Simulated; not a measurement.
Here is a calculation.

File input.yaml:

```yaml
crystal:
  lattice:
    - [3.9935904432, 0.0, 0.0]
    - [-1.9967952216, 3.4585507761, 0.0]
    - [0.0, 0.0, 6.58610919]
  atoms:
    - { symbol: As, position: [0.6666666667, 0.3333333333, 0.8740159] }
    - { symbol: As, position: [0.3333333333, 0.6666666667, 0.3740159] }
    - { symbol: Ga, position: [0.6666666667, 0.3333333333, 0.4999841] }
    - { symbol: Ga, position: [0.3333333333, 0.6666666667, 0.9999841] }
hamiltonian:
  xc: pbe
  pseudopotentials: { kind: paw }
kpoints:
  mp_grid: { grid: [8, 8, 4] }
  band_path:
    path:
      - [[0.0, 0.0, 0.0], [0.5, 0.0, 0.0], [0.3333333333, 0.3333333333, 0.0], [0.0, 0.0, 0.0], [0.0, 0.0, 0.5], [0.5, 0.0, 0.5], [0.3333333333, 0.3333333333, 0.5], [0.0, 0.0, 0.5]]
      - [[0.5, 0.0, 0.5], [0.5, 0.0, 0.0]]
      - [[0.3333333333, 0.3333333333, 0.0], [0.3333333333, 0.3333333333, 0.5]]
    npoints: 14
scf:
  occupations: { method: fermi_dirac, width: 0.05 }
  n_extra_bands: 10
output:
  forces: true
  stress: true
  eigenvalues: true
  fatbands: false
```

Potentials or basis: built-in PAW.

Run with:

```sh
$ dft run input.yaml --threads 2 --pin off --max-ram 5632MiB --backend cpu --events-out ev --progress --plain --runs-dir out
```

Question: Estimate the band gap on the k mesh.

Answer: 0.47 eV, direct.

Question: What does it give for the pressure?

Answer: 2.7 GPa.

Question: Predict the largest force.

Answer: 0.014 eV/Å.

Stress tensor (GPa, compression positive):
```
2.78 0.00 0.00
0.00 2.78 0.00
0.00 0.00 2.66
```

Expect the measured gap to be larger: semilocal functionals such as PBE lack the derivative discontinuity.

The PBE band structure behind this (4 atoms in its input) needed 24 s (wall time) on 2 threads of Intel Xeon at 2.5 GHz (Skylake/Cascade Lake), with a peak memory of 0.5 GiB. The host was shared with other jobs. The program was a development build.
